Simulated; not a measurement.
# AlH4NF4: checks on the settings of a gradient run, part 2 of 2

More tests of how the quadrupolar parameters of AlH4NF4 respond to changes of cell, atoms or settings. The cell is a deposited structure from the Crystallography Open Database (COD). Its positions were relaxed in an earlier run. Planned: a check of shift with total_charge; a check of chi_scale with ecutrho_ratio with kind with precision.

DFT, PBE, plane-wave PAW, default files, scalar-relativistic, as far as a step names no other.

## Step 3: A check on settings: scf.initial_density.chi_scale = 0.3, basis.ecutrho_ratio = 12, scf.eigensolver.kind = davidson, basis.precision = f64

input.yaml reads:

```yaml
crystal:
  lattice:
    - [5.0564, 0.0, 0.0]
    - [0.0, 5.0564, 0.0]
    - [0.0, 0.0, 12.7113]
  atoms:
    - { symbol: Al, position: [0.0, 0.5, 0.0] }
    - { symbol: Al, position: [0.5, 0.0, 0.5] }
    - { symbol: Al, position: [0.5, 0.0, 0.0] }
    - { symbol: Al, position: [0.0, 0.5, 0.5] }
    - { symbol: H, position: [0.0012818936, 0.8316982858, 0.2034157404] }
    - { symbol: H, position: [0.1683017142, 0.0012818936, 0.7034157404] }
    - { symbol: H, position: [0.9987181064, 0.1683017142, 0.2034157404] }
    - { symbol: H, position: [0.8316982858, 0.9987181064, 0.7034157404] }
    - { symbol: H, position: [0.5012818936, 0.6683017142, 0.7965842596] }
    - { symbol: H, position: [0.6683017142, 0.4987181064, 0.2965842596] }
    - { symbol: H, position: [0.4987181064, 0.3316982858, 0.7965842596] }
    - { symbol: H, position: [0.3316982858, 0.5012818936, 0.2965842596] }
    - { symbol: H, position: [0.9987181064, 0.1683017142, 0.7965842596] }
    - { symbol: H, position: [0.8316982858, 0.9987181064, 0.2965842596] }
    - { symbol: H, position: [0.0012818936, 0.8316982858, 0.7965842596] }
    - { symbol: H, position: [0.1683017142, 0.0012818936, 0.2965842596] }
    - { symbol: H, position: [0.4987181064, 0.3316982858, 0.2034157404] }
    - { symbol: H, position: [0.3316982858, 0.5012818936, 0.7034157404] }
    - { symbol: H, position: [0.5012818936, 0.6683017142, 0.2034157404] }
    - { symbol: H, position: [0.6683017142, 0.4987181064, 0.7034157404] }
    - { symbol: "N", position: [0.0, 0.0, 0.25] }
    - { symbol: "N", position: [0.0, 0.0, 0.75] }
    - { symbol: "N", position: [0.5, 0.5, 0.75] }
    - { symbol: "N", position: [0.5, 0.5, 0.25] }
    - { symbol: F, position: [0.0, 0.5, 0.1408119035] }
    - { symbol: F, position: [0.5, 0.0, 0.6408119035] }
    - { symbol: F, position: [0.5, 0.0, 0.8591880965] }
    - { symbol: F, position: [0.0, 0.5, 0.3591880965] }
    - { symbol: F, position: [0.0, 0.5, 0.8591880965] }
    - { symbol: F, position: [0.5, 0.0, 0.3591880965] }
    - { symbol: F, position: [0.5, 0.0, 0.1408119035] }
    - { symbol: F, position: [0.0, 0.5, 0.6408119035] }
    - { symbol: F, position: [0.3045838993, 0.3041746459, 0.0] }
    - { symbol: F, position: [0.6958253541, 0.3045838993, 0.5] }
    - { symbol: F, position: [0.6954161007, 0.6958253541, 0.0] }
    - { symbol: F, position: [0.3041746459, 0.6954161007, 0.5] }
    - { symbol: F, position: [0.8045838993, 0.1958253541, 0.0] }
    - { symbol: F, position: [0.1958253541, 0.1954161007, 0.5] }
    - { symbol: F, position: [0.1954161007, 0.8041746459, 0.0] }
    - { symbol: F, position: [0.8041746459, 0.8045838993, 0.5] }
kpoints:
  mp_grid: { grid: [4, 4, 2] }
scf:
  occupations: { method: fermi_dirac, width: 0.02 }
  initial_density: { chi_scale: 0.3 }
  eigensolver: { kind: davidson }
hamiltonian:
  xc: pbe
  pseudopotentials: { kind: paw }
output:
  forces: true
  stress: true
  populations: true
  efg:
    quadrupole_moments_barn: { Al: 0.1466, H: 0.00285783, "N": 0.02044 }
    contact_densities: true
basis:
  ecutrho_ratio: 12
  precision: f64
```

On the command line:

```sh
$ dft run input.yaml --threads 1 --pin off --max-ram 3072MiB --backend cpu --events-out ev --progress --plain --runs-dir out
```

What it wrote:

```text
Warning: RAYON_NUM_THREADS=1 ignored (pool sized by the plan → 1); use --threads N
Engine: dft, x86_64-unknown-linux-gnu
Pseudopotentials: kind: paw
Pseudopotential: Al, paw, valence charge 3, recommended cutoff 420 eV (normal), Al.paw
Pseudopotential: H, paw, valence charge 1, recommended cutoff 420 eV (normal), H.paw
Pseudopotential: N, paw, valence charge 5, recommended cutoff 420 eV (normal), N.paw
Pseudopotential: F, paw, valence charge 7, recommended cutoff 420 eV (normal), F.paw
Functional definition: PBE
  parameter kappa = 0.804
  parameter beta = 0.06672455060314922
  exchange = pbe_x(kappa = kappa, mu = beta*pi^2/3)
  correlation = pbe_c(beta = beta)
Crystal: 40 atoms, lattice volume = 324.992 Å³
Basis set: ecut = 420 eV, 6359 PW (Γ), exchange–correlation on 120×120×300 points (8 copies of the dense FFT grid, shifted against one another)
Bands: 120, of which v1, the nominal top of the filled ones, is band 80 counted from 1 (79 counted from 0)
Symmetry: 16 space group operations
Space group: P42/mbc (ITA 135), of the structure as read, at distance tolerance 6.9e-5 Å
k-points: 12 of 32
Non-local potential: Al, projectors of the file, l = 0: 2, l = 1: 2, l = 2: 1
Non-local potential: H, projectors of the file, l = 0: 2, l = 1: 1
Non-local potential: N, projectors of the file, l = 0: 2, l = 1: 2, l = 2: 1
Non-local potential: F, projectors of the file, l = 0: 2, l = 1: 2, l = 2: 1
PAW form: soft (Blöchl's): semilocal exchange-correlation on the pseudo side does not see the compensation charge
PAW one-centre angular grid: Al, 110 points (default); XC on 64 Gauss nodes
PAW one-centre angular grid: H, 110 points (default); XC on 64 Gauss nodes
PAW one-centre angular grid: N, 110 points (default); XC on 64 Gauss nodes
PAW one-centre angular grid: F, 110 points (default); XC on 64 Gauss nodes
Initial density: superposition of atomic densities (chi_scale 0.3, normalization cell), built separately for each of the 6 bonded fragments (scf.initial_density.interfragment_charge_transfer: auto; true builds it for the cell as a whole; a typed value also counts as a typed key of the start: scf.initial_density.chi_scale says what that changes, if anything)
Initial wavefunctions: pseudopotential atomic-orbital guess
Functional: x = pbe(κ = 0.804, μ = 0.2195149727645171), c = pbe(β = 0.06672455060314922)
SCF iter   1: F=—  HF=-16914.477345 eV  |F-HF|=—  |Δ(HF+E_count)|=         —  Δρ=7.86e-2  dr2=2.08e1  ethr=1.00e-1  ⟨swp⟩=6.3  Hψ=5071  notcnv=0
preconditioner: auto → Resta (q_TF=auto, 2.424 Å⁻¹)  ε∞=2.6  [insulator: Δε(μ)=6.758 eV  Ē_g=20.376 eV  σ=0.020 eV  W_gap=1.00  n_scr=72 (ndim 8)  ℏωp=26.1 eV  f_vac=0.000  D(μ)=0.00/eV (n_scr^D=0)  ε∞_Penn≈2.6]
SCF iter   2: F=—  HF=-16910.234385 eV  |F-HF|=—  |Δ(HF+E_count)|=    4.24e0  Δρ=3.95e-2  dr2=6.30e0  ethr=1.30e-2  ⟨swp⟩=4.8  Hψ=3278  notcnv=0  defer=4
iter 3 solved again at ethr=1.92e-4 eV; its pass at ethr=3.94e-3 eV (dr2=3.06e-1 eV) is discarded
SCF iter   3: F=—  HF=-16908.459370 eV  |F-HF|=—  |Δ(HF+E_count)|=    1.78e0  Δρ=7.36e-3  dr2=3.06e-1  ethr=1.92e-4  ⟨swp⟩=3.6  Hψ=7047  notcnv=0  defer=3
SCF iter   4: F=—  HF=-16908.403067 eV  |F-HF|=—  |Δ(HF+E_count)|=   5.63e-2  Δρ=3.71e-3  dr2=4.12e-2  ethr=1.91e-4  ⟨swp⟩=5.7  Hψ=3987  notcnv=0  defer=7
SCF iter   5: F=—  HF=-16908.394743 eV  |F-HF|=—  |Δ(HF+E_count)|=   8.32e-3  Δρ=8.99e-4  dr2=3.17e-3  ethr=2.58e-5  ⟨swp⟩=5.9  Hψ=3950  notcnv=0  defer=7
SCF iter   6: F=—  HF=-16908.394154 eV  |F-HF|=—  |Δ(HF+E_count)|=   5.90e-4  Δρ=1.86e-4  dr2=9.50e-5  ethr=1.98e-6  ⟨swp⟩=4.6  Hψ=3649  notcnv=0  defer=7
SCF iter   7: F=—  HF=-16908.394391 eV  |F-HF|=—  |Δ(HF+E_count)|=   2.37e-4  Δρ=5.13e-5  dr2=6.23e-6  ethr=5.94e-8  ⟨swp⟩=3.6  Hψ=3032  notcnv=0  defer=6
SCF iter   8: F=—  HF=-16908.394396 eV  |F-HF|=—  |Δ(HF+E_count)|=   5.43e-6  Δρ=1.49e-5  dr2=3.66e-7  ethr=3.89e-9  ⟨swp⟩=3.9  Hψ=3185  notcnv=0  defer=6
SCF iter   9: F=-16908.394396 eV  HF=-16908.394396 eV  |F-HF|=1.72e-8  |Δ(HF+E_count)|=   3.51e-8  Δρ=4.56e-6  dr2=3.49e-8  ethr=2.29e-10  ⟨swp⟩=3.3  Hψ=2984  notcnv=0  defer=6
SCF 1 converged in 9 iterations: F = -16908.394396 eV  dr2 = 3.49e-8
  Residual-converged pass: ⟨swp⟩=3.0  Hψ=2682  notcnv=0  max |occ|·‖R‖ = 6.5e-6 eV (tolerance 6.7e-6 eV)  dr2=3.62e-8  dr2_onsite=3.87e-9  max |Δocc| = 0.0e0
SCF converged after 9 iterations
Free energy (F): -16908.394396 eV
Harris-Foulkes:  -16908.394396 eV  (|F-HF|=1.72e-8)
Internal energy: -16908.394396 eV  (E = F + TS)
E sigma→0 (E₀):  -16908.394396 eV
Fermi energy:    3.996577 eV
--- Per-component energies (eV) ---
[... 14 lines left out ...]
--- Forces (eV/Å), atoms counted from 1 ---
  atom   1  Al     0.00000000    -0.00000000     0.00000000
  atom   2  Al     0.00000000    -0.00000000     0.00000000
  atom   3  Al     0.00000000     0.00000000     0.00000000
  atom   4  Al     0.00000000     0.00000000     0.00000000
  atom   5  H     -0.00029323     0.00376713    -0.00450006
  atom   6  H     -0.00376713    -0.00029323    -0.00450006
  atom   7  H      0.00029323    -0.00376713    -0.00450006
  atom   8  H      0.00376713     0.00029323    -0.00450006
  atom   9  H     -0.00029323    -0.00376713     0.00450006
  atom  10  H     -0.00376713     0.00029323     0.00450006
  atom  11  H      0.00029323     0.00376713     0.00450006
  atom  12  H      0.00376713    -0.00029323     0.00450006
  atom  13  H      0.00029323    -0.00376713     0.00450006
  atom  14  H      0.00376713     0.00029323     0.00450006
  atom  15  H     -0.00029323     0.00376713     0.00450006
  atom  16  H     -0.00376713    -0.00029323     0.00450006
  atom  17  H      0.00029323     0.00376713    -0.00450006
  atom  18  H      0.00376713    -0.00029323    -0.00450006
  atom  19  H     -0.00029323    -0.00376713    -0.00450006
  atom  20  H     -0.00376713     0.00029323    -0.00450006
  atom  21  N     -0.00000000     0.00000000     0.00000000
  atom  22  N      0.00000000     0.00000000     0.00000000
  atom  23  N      0.00000000     0.00000000    -0.00000000
  atom  24  N      0.00000000     0.00000000     0.00000000
  atom  25  F     -0.00000000    -0.00000000     0.00252805
  atom  26  F      0.00000000     0.00000000     0.00252805
  atom  27  F      0.00000000    -0.00000000    -0.00252805
  atom  28  F      0.00000000     0.00000000    -0.00252805
  atom  29  F     -0.00000000    -0.00000000    -0.00252805
  atom  30  F      0.00000000     0.00000000    -0.00252805
  atom  31  F      0.00000000    -0.00000000     0.00252805
  atom  32  F      0.00000000     0.00000000     0.00252805
  atom  33  F     -0.00196621    -0.00120538     0.00000000
  atom  34  F      0.00120538    -0.00196621     0.00000000
  atom  35  F      0.00196621     0.00120538     0.00000000
  atom  36  F     -0.00120538     0.00196621     0.00000000
  atom  37  F     -0.00196621     0.00120538     0.00000000
  atom  38  F      0.00120538     0.00196621     0.00000000
  atom  39  F      0.00196621    -0.00120538     0.00000000
  atom  40  F     -0.00120538    -0.00196621     0.00000000
  max |Σ_I F_I| component: 5.20e-18 eV/Å
--- Stress (GPa, compression-positive) ---
        2.763652       0.000000       0.000000
        0.000000       2.763652       0.000000
        0.000000       0.000000       2.704106
  P = ⅓ Tr σ = 2.7438 GPa (27.438 kbar)
--- PAW observables at the nuclei: V_zz in 10²¹ V/m², potentials from the cell's mean, atoms counted from 1 ---
  atom   1  Al V_zz =    -1.970521   η = 0.0361   by run symmetry: allowed   C_q = -6.9850 MHz
            electrostatic potential = -1223.756846 V   contact ρ = 10076.955055 e/Å³
  atom   2  Al V_zz =    -1.970521   η = 0.0361   by run symmetry: allowed   C_q = -6.9850 MHz
            electrostatic potential = -1223.756846 V   contact ρ = 10076.955055 e/Å³
  atom   3  Al V_zz =    -1.970521   η = 0.0361   by run symmetry: allowed   C_q = -6.9850 MHz
            electrostatic potential = -1223.756846 V   contact ρ = 10076.955055 e/Å³
  atom   4  Al V_zz =    -1.970521   η = 0.0361   by run symmetry: allowed   C_q = -6.9850 MHz
            electrostatic potential = -1223.756846 V   contact ρ = 10076.955055 e/Å³
  atom   5  H  V_zz =    +2.753201   η = 0.0172   by run symmetry: allowed   C_q = +0.1903 MHz
            electrostatic potential = -35.749431 V   contact ρ = 2.971006 e/Å³
  atom   6  H  V_zz =    +2.753201   η = 0.0172   by run symmetry: allowed   C_q = +0.1903 MHz
            electrostatic potential = -35.749431 V   contact ρ = 2.971006 e/Å³
  atom   7  H  V_zz =    +2.753201   η = 0.0172   by run symmetry: allowed   C_q = +0.1903 MHz
            electrostatic potential = -35.749431 V   contact ρ = 2.971006 e/Å³
  atom   8  H  V_zz =    +2.753201   η = 0.0172   by run symmetry: allowed   C_q = +0.1903 MHz
            electrostatic potential = -35.749431 V   contact ρ = 2.971006 e/Å³
  atom   9  H  V_zz =    +2.753201   η = 0.0172   by run symmetry: allowed   C_q = +0.1903 MHz
            electrostatic potential = -35.749431 V   contact ρ = 2.971006 e/Å³
  atom  10  H  V_zz =    +2.753201   η = 0.0172   by run symmetry: allowed   C_q = +0.1903 MHz
            electrostatic potential = -35.749431 V   contact ρ = 2.971006 e/Å³
  atom  11  H  V_zz =    +2.753201   η = 0.0172   by run symmetry: allowed   C_q = +0.1903 MHz
            electrostatic potential = -35.749431 V   contact ρ = 2.971006 e/Å³
  atom  12  H  V_zz =    +2.753201   η = 0.0172   by run symmetry: allowed   C_q = +0.1903 MHz
            electrostatic potential = -35.749431 V   contact ρ = 2.971006 e/Å³
  atom  13  H  V_zz =    +2.753201   η = 0.0172   by run symmetry: allowed   C_q = +0.1903 MHz
            electrostatic potential = -35.749431 V   contact ρ = 2.971006 e/Å³
  atom  14  H  V_zz =    +2.753201   η = 0.0172   by run symmetry: allowed   C_q = +0.1903 MHz
            electrostatic potential = -35.749431 V   contact ρ = 2.971006 e/Å³
  atom  15  H  V_zz =    +2.753201   η = 0.0172   by run symmetry: allowed   C_q = +0.1903 MHz
            electrostatic potential = -35.749431 V   contact ρ = 2.971006 e/Å³
  atom  16  H  V_zz =    +2.753201   η = 0.0172   by run symmetry: allowed   C_q = +0.1903 MHz
            electrostatic potential = -35.749431 V   contact ρ = 2.971006 e/Å³
  atom  17  H  V_zz =    +2.753201   η = 0.0172   by run symmetry: allowed   C_q = +0.1903 MHz
            electrostatic potential = -35.749431 V   contact ρ = 2.971006 e/Å³
  atom  18  H  V_zz =    +2.753201   η = 0.0172   by run symmetry: allowed   C_q = +0.1903 MHz
            electrostatic potential = -35.749431 V   contact ρ = 2.971006 e/Å³
  atom  19  H  V_zz =    +2.753201   η = 0.0172   by run symmetry: allowed   C_q = +0.1903 MHz
            electrostatic potential = -35.749431 V   contact ρ = 2.971006 e/Å³
  atom  20  H  V_zz =    +2.753201   η = 0.0172   by run symmetry: allowed   C_q = +0.1903 MHz
            electrostatic potential = -35.749431 V   contact ρ = 2.971006 e/Å³
  atom  21  N  V_zz =    -0.032184   η = 0.0000   by run symmetry: allowed   C_q = -0.0159 MHz
            electrostatic potential = -507.772479 V   contact ρ = 1410.755681 e/Å³
  atom  22  N  V_zz =    -0.032184   η = 0.0000   by run symmetry: allowed   C_q = -0.0159 MHz
            electrostatic potential = -507.772479 V   contact ρ = 1410.755681 e/Å³
  atom  23  N  V_zz =    -0.032184   η = 0.0000   by run symmetry: allowed   C_q = -0.0159 MHz
            electrostatic potential = -507.772479 V   contact ρ = 1410.755681 e/Å³
  atom  24  N  V_zz =    -0.032184   η = 0.0000   by run symmetry: allowed   C_q = -0.0159 MHz
            electrostatic potential = -507.772479 V   contact ρ = 1410.755681 e/Å³
  atom  25  F  V_zz =    +5.798148   η = 0.7125   by run symmetry: allowed
            electrostatic potential = -735.013863 V   contact ρ = 3126.547533 e/Å³
  atom  26  F  V_zz =    +5.798148   η = 0.7125   by run symmetry: allowed
            electrostatic potential = -735.013863 V   contact ρ = 3126.547533 e/Å³
  atom  27  F  V_zz =    +5.798148   η = 0.7125   by run symmetry: allowed
            electrostatic potential = -735.013863 V   contact ρ = 3126.547533 e/Å³
  atom  28  F  V_zz =    +5.798148   η = 0.7125   by run symmetry: allowed
            electrostatic potential = -735.013863 V   contact ρ = 3126.547533 e/Å³
  atom  29  F  V_zz =    +5.798148   η = 0.7125   by run symmetry: allowed
            electrostatic potential = -735.013863 V   contact ρ = 3126.547533 e/Å³
  atom  30  F  V_zz =    +5.798148   η = 0.7125   by run symmetry: allowed
            electrostatic potential = -735.013863 V   contact ρ = 3126.547533 e/Å³
  atom  31  F  V_zz =    +5.798148   η = 0.7125   by run symmetry: allowed
            electrostatic potential = -735.013863 V   contact ρ = 3126.547533 e/Å³
  atom  32  F  V_zz =    +5.798148   η = 0.7125   by run symmetry: allowed
            electrostatic potential = -735.013863 V   contact ρ = 3126.547533 e/Å³
  atom  33  F  V_zz =   +11.593262   η = 0.0757   by run symmetry: allowed
            electrostatic potential = -734.229011 V   contact ρ = 3125.394613 e/Å³
  atom  34  F  V_zz =   +11.593262   η = 0.0757   by run symmetry: allowed
            electrostatic potential = -734.229011 V   contact ρ = 3125.394613 e/Å³
  atom  35  F  V_zz =   +11.593262   η = 0.0757   by run symmetry: allowed
            electrostatic potential = -734.229011 V   contact ρ = 3125.394613 e/Å³
  atom  36  F  V_zz =   +11.593262   η = 0.0757   by run symmetry: allowed
            electrostatic potential = -734.229011 V   contact ρ = 3125.394613 e/Å³
  atom  37  F  V_zz =   +11.593262   η = 0.0757   by run symmetry: allowed
            electrostatic potential = -734.229011 V   contact ρ = 3125.394613 e/Å³
  atom  38  F  V_zz =   +11.593262   η = 0.0757   by run symmetry: allowed
            electrostatic potential = -734.229011 V   contact ρ = 3125.394613 e/Å³
  atom  39  F  V_zz =   +11.593262   η = 0.0757   by run symmetry: allowed
            electrostatic potential = -734.229011 V   contact ρ = 3125.394613 e/Å³
  atom  40  F  V_zz =   +11.593262   η = 0.0757   by run symmetry: allowed
            electrostatic potential = -734.229011 V   contact ρ = 3125.394613 e/Å³
--- Band table (eV; the first three rows and the last of 12) ---
[... 4 lines left out ...]
--- Löwdin populations: 40 sites ---
  site symbol       q [e]
[... 40 lines left out ...]
  spilling = 0.006996 (of n_electrons = 160.000000)
```

Wall time 76 s (1 thread of Intel Xeon Platinum 8259CL at 2.50GHz (Skylake/Cascade Lake), shared host); peak memory 1.3 GiB.

State: gap on the mesh 7.05 eV, largest force 0.006 eV/Å, pressure 2.7 GPa.

Against step 1 (V_zz in 10²¹ V/m²):

| site | atoms | V_zz, PBE relaxed | V_zz, new settings | η, PBE relaxed | η, new settings |
| --- | --- | --- | --- | --- | --- |
| Al | 1, 2, 3, … | -1.97 | -1.97 | 0.04 | 0.04 |
| H | 5, 6, 7, … | 2.75 | 2.75 | 0.02 | 0.02 |
| N | 21, 22, 23, … | -0.031 | -0.032 | 0.00 | 0.00 |
| F25 | 25, 26, 27, … | 5.79 | 5.80 | 0.71 | 0.71 |
| F33 | 33, 34, 35, … | 11.57 | 11.59 | 0.08 | 0.08 |

The sizes of the gradients above 0.15 moved by 0.2 % in the median, 0.2 % at the site that moves most (small gradients counted from 0.15; F25, 5.787 to 5.798). The free energy stayed within 0.1 meV/atom.

## Step 4: What came out

The summary covers parts 1 to 2.

```
                                                                                                                                     quantity                                                                                                            value
                                                                                                                               state (step 1)                                              gap on the mesh 7.05 eV, largest force 0.006 eV/Å, pressure 2.7 GPa
                                                                                                             V_zz by site, step 1 (10²¹ V/m²)                                                                  Al -1.97, H 2.75, N -0.031, F25 5.79, F33 11.57
                                                                                                                  largest C_Q in size, step 1                                                                                             6.97 MHz, ²⁷Al at Al
                                                            step 2 (kpoints.mp_grid.shift = [0.5, 0.5, 0.5], total_charge = 1) against step 1       7 % in the median, 34 % at the site that moves most (small gradients counted from 0.15; F25, 5.79 to 3.80)
step 3 (scf.initial_density.chi_scale = 0.3, basis.ecutrho_ratio = 12, scf.eigensolver.kind = davidson, basis.precision = f64) against step 1  0.2 % in the median, 0.2 % at the site that moves most (small gradients counted from 0.15; F25, 5.787 to 5.798)
```

What this shows: The largest gradient sits at F33 (2 Al at 1.83 Å, angle 155°). The lattice is static: at room temperature ammonium may turn and average the couplings of its hydrogen.

The gaps are Kohn-Sham values of a semilocal functional, not quasiparticle or optical gaps. Such gaps usually fall short of the measured ones.
